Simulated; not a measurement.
A 7-atom cell of CdIn2Te4 started from a crystallographic database, relaxed with r2SCAN: 9 runs in a plane-wave code, each a construction of maximally localised Wannier functions. The symmetry is I-4 (No. 82, tetragonal); a = 6.358 Å, c = 12.583 Å in the conventional setting, 36.33 Å³ an atom. Cd has 4 Te at 2.85 Å; In has 4 Te at 2.82 Å; Te has 2 In at 2.82 Å and 1 Cd at 2.85 Å. The values are computed, spin-unpolarised, and not measurements.

```
Cd In Te
1.0
    -3.17878    3.17878    6.29155
     3.17878   -3.17878    6.29155
     3.17878    3.17878   -6.29155
Cd In Te
1 2 4
Direct
  0.00000 0.00000 0.00000
  0.50000 0.50000 0.00000
  0.75000 0.25000 0.50000
  0.36806 0.40913 0.50484
  0.59087 0.09570 0.95893
  0.90430 0.86322 0.49516
  0.13678 0.63194 0.04107
```

Windows count from the top of the filled bands; a dash means that no such window was set (without an outer window there is no disentanglement). Rows marked drawn have settings drawn at random (some not listed).

| functional | SCF mesh | trial orbitals | functions | mesh | window (eV) | frozen (eV) | settings | Ω total (Å²) | Ω invariant (Å²) | largest spread (Å²) | least projectability | interpolation miss of the model's filled bands (eV, to the nearest computed level) |
| --- | --- | --- | --- | --- | --- | --- | --- | --- | --- | --- | --- | --- |
| PBE | 4×4×4 | Te s, Te p | 16 | 4×4×4 | – | – | chosen | 42.00 | 38.53 | 2.69 | 0.65 | 0.101 |
| PBE | 4×4×4 | Te s, Te p | 16 | 6×6×6 | – | – | chosen | 44.02 | 40.90 | 2.82 | 0.64 | 0.033 |
| PBE | 4×4×4 | Te p | 12 | 4×4×4 | – | – | chosen | 43.27 | 41.83 | 3.62 | 0.57 | 0.104 |
| PBE | 4×4×4 | Cd d, Te p | 17 | 4×4×4 | – | – | chosen | 46.08 | 44.17 | 3.55 | 0.58 | 0.104 |
| PBE | 4×4×4 | Cd d | 5 | 4×4×4 | – | – | chosen | 5.72 | 5.69 | 1.50 | 0.91 | 0.001 |
| r2SCAN | 4×4×4 | Te s, Te p | 16 | 4×4×4 | – | – | chosen | 40.77 | 37.40 | 2.62 | 0.68 | 0.072 |
| r2SCAN | 4×4×4 | Cd d, Te p | 17 | 4×4×4 | – | – | chosen | 44.79 | 43.07 | 3.45 | 0.61 | 0.075 |
| r2SCAN | 4×4×4 | Cd d | 5 | 4×4×4 | – | – | chosen | 5.88 | 5.84 | 1.56 | 0.90 | 0.001 |
| PBE | 4×4×4 | Te p | 12 | 3×3×3 | – | – | drawn | 40.61 | 38.99 | 3.41 | 0.58 | 0.177 |

For Te s, Te p with PBE the spread goes 42.00 Å² (4×4×4), 44.02 Å² (6×6×6): finite differences on a coarse mesh understate it.

No spin-orbit coupling is included; it can move band edges with weight on the heavy atoms by tenths of an eV.

Cost: 9 timed runs behind this (inputs of 7 atoms) took 48 to 92 s of wall time each (median 59 s), on 4 threads of Arm Neoverse N1. Launch command: `dft run input.yaml --threads 4 --pin off --max-ram 5529MiB --backend cpu --events-out ev --progress --plain --runs-dir out`. The hosts were shared with other jobs. The program was a development build.
